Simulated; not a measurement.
# Na2Au (I4/mcm): a single-point run

Wanted: a converged single-point run for Na2Au (I4/mcm), and a check of what comes out. The structure is shown as the input types it.

Program: an electronic-structure code. Level of theory: DFT PBE, scalar-relativistic, plane waves, PAW. These are calculated values, not measurements.

1 further run of the same task is left out (it didn't finish). Runs told in other sessions of the task aren't counted.

### 1 Starting point

Symmetry: I4/mcm, No. 140, tetragonal system. Conventional cell: a = 7.430 Å, b = 7.430 Å, c = 5.623 Å, α = 90.00°, β = 90.00°, γ = 90.00°. Na (site symmetry m2m) is surrounded by 4 Au at 3.09 Å and 2 Na at 3.25 Å. Au (site symmetry 422) has 2 Au at 2.81 Å and 8 Na at 3.09 Å in its first shell of neighbours.

As a file:

```
Na Au
1.0
    -3.71492    3.71492    2.81165
     3.71492   -3.71492    2.81165
     3.71492    3.71492   -2.81165
Na Au
4 2
Direct
  0.17256 0.67256 0.84512
  0.67256 0.82744 0.50000
  0.82744 0.32744 0.15488
  0.32744 0.17256 0.50000
  0.75000 0.75000 0.00000
  0.25000 0.25000 0.00000
```

### 2 Input and run

The input, input.yaml:

```yaml
crystal:
  lattice:
    - [-3.7149195258, 3.7149195258, 2.8116511546]
    - [3.7149195258, -3.7149195258, 2.8116511546]
    - [3.7149195258, 3.7149195258, -2.8116511546]
  atoms:
    - { symbol: Na, position: [0.172560823675, 0.672560823675, 0.84512164735] }
    - { symbol: Na, position: [0.672560823675, 0.827439176325, 0.5] }
    - { symbol: Na, position: [0.827439176325, 0.327439176325, 0.15487835265] }
    - { symbol: Na, position: [0.327439176325, 0.172560823675, 0.5] }
    - { symbol: Au, position: [0.75, 0.75, 0.0] }
    - { symbol: Au, position: [0.25, 0.25, 0.0] }
basis:
  ecutwfc: 420
  ecutrho_ratio: 4
kpoints:
  mp_grid: { grid: [6, 6, 6] }
hamiltonian:
  xc: pbe
scf:
  occupations: { method: fixed }
  max_iter: 60
output:
  forces: true
  stress: true
```

Started as:

```
> dft run input.yaml --threads 4 --pin off --max-ram 7168MiB --backend cpu --events-out ev --progress --plain --runs-dir out
```

**Question.** How will this run end, and is anything wrong with its input?

The program finished normally, with warnings (band overlap at count, metallic iterate, unresolved pair at count). Its log warns: «a fill by count may have filled part of one level: at k-index 16 the highest filled band, 5.721758 eV, and the lowest empty band, 5.721758 eV, stand 1.243e-14 eV apart ...»

In the input, scf.occupations.method is fixed; scf.occupations.width is missing. What could go wrong: fixed occupations where they can't hold. It still converged here, which does not make the setting sound.

To check: set scf.occupations.method to gaussian and scf.occupations.width to 0.05.

Of two timed runs behind this (inputs of 6 atoms), the shorter took 3.1 s of wall time and the longer 30 s, on 4 threads of Arm Neoverse V2. Of these: PBE single point, 30 s. The hosts were shared, and the program was a development build.
